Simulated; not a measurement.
The system is TiSi.

```xyz
2
Lattice="0.0000 1.8067 -2.1395 0.0000 1.8067 2.1395 3.7989 0.0000 0.0000" Properties=species:S:1:pos:R:3 pbc="T T T"
Ti    0.0000    1.8067   -1.9476
Si    1.8995    1.8067    0.2425
```

The cell comes from a database or a generator and needn't be the stable form of this composition.

The cell isn't the ideal one: the cell as VASP's run set it.

Base run:

```yaml
Program: unnamed code
Functional: RPBE
Potentials_or_basis: all-electron LAPW, scalar-relativistic
Cutoff: 238 eV (chosen from the basis error)
Basis_error_allowed: 0.001 eV/atom
k_mesh: 10 × 10 × 7
Occupations: gaussian, width 0.1 eV
Spin: no spin polarisation
```

Its results: band gap on the k mesh none (metal or under the smearing width); pressure 2.7 GPa; largest force 0.049 eV/Å.

Question: The run is repeated on the same cell with these changes: functional from RPBE to PBE; occupations from gaussian, width 0.1 eV to gaussian, width 0.02 eV. What comes out?

Answer: Band gap on the k mesh none (metal or under the smearing width); pressure -0.1 GPa; largest force 0.046 eV/Å.

Wall time of the runs with 2 atoms in the input: PBE single point, 22 s; RPBE single point, 22 s. They ran on one thread of Arm Neoverse V1. Each time covers all that its run computed. The hosts were shared, and the unnamed code was a development build.
